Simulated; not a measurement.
LuN, 2 atoms in the cell. The structure is cubic, space group Fm-3m (No. 225). The conventional cell has a = 4.766 Å, b = 4.766 Å, c = 4.766 Å, α = 90.00°, β = 90.00°, γ = 90.00°. Around Lu (site symmetry m-3m) lie 6 N at 2.38 Å. N (site symmetry m-3m) has 6 Lu at 2.38 Å as nearest neighbours. 

* Program: an electronic-structure code
* Task: single point
* Functional: PBE
* Potentials or basis: all-electron LAPW, scalar-relativistic
* Cutoff: 307 eV (chosen from the basis error)
* Basis error allowed: 0.001 eV/atom
* k mesh: 10 × 10 × 10
* Occupations: fermi-dirac, width 0.05 eV
* Spin: no spin polarisation

Potentials or basis: all-electron LAPW, scalar-relativistic.

Launch:

```bash
$ dft run input.yaml --threads 1 --pin off --max-ram 3072MiB --backend cpu --events-out ev --progress --plain --runs-dir out
```

Hardware: 1 thread of AMD EPYC 7R43 64-Core Processor (Zen 3), with other jobs on the host.

Task: Estimate the wall time of this run.

Result: It took 21 s on 1 thread of AMD EPYC 7R43 64-Core Processor (Zen 3) (shared host), peak memory 0.37 GiB. Counts: scf iterations 8, plane waves 331, k points 47, bands 29.
